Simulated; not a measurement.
Input and command of a plane-wave DFT calculation:

```yaml
crystal:
  lattice:
    - [0.0, 2.72525, 2.72525]
    - [2.72525, 0.0, 2.72525]
    - [2.72525, 2.72525, 0.0]
  atoms:
    - { symbol: Ga, position: [0.0, 0.0, 0.0] }
    - { symbol: P, position: [0.8050408219, 0.8050408219, 0.6171197012] }
basis:
  ecutwfc: 500
kpoints:
  mp_grid: { grid: [8, 8, 8] }
hamiltonian:
  xc: r2scan
scf:
  occupations: { method: gaussian, width: 0.05 }
output:
  forces: true
  stress: true
  eigenvalues: true
```

```bash
dft run input.yaml --threads 1 --pin off --max-ram 2560MiB --backend cpu --events-out ev --progress --plain --runs-dir out
```

Processor: Intel(R) Xeon(R) Processor @ 2.50GHz (Skylake/Cascade Lake), 1 thread, on a host shared with other jobs.

Q: How long does it run, and how much memory does it take?

A: About 30 s on 1 thread of Intel(R) Xeon(R) Processor @ 2.50GHz (Skylake/Cascade Lake), with other jobs on the host, peak memory 0.55 GiB. It solves 13 bands at 150 k points (the mesh reduced by symmetry) with about 965 plane waves, in 6 SCF iterations.
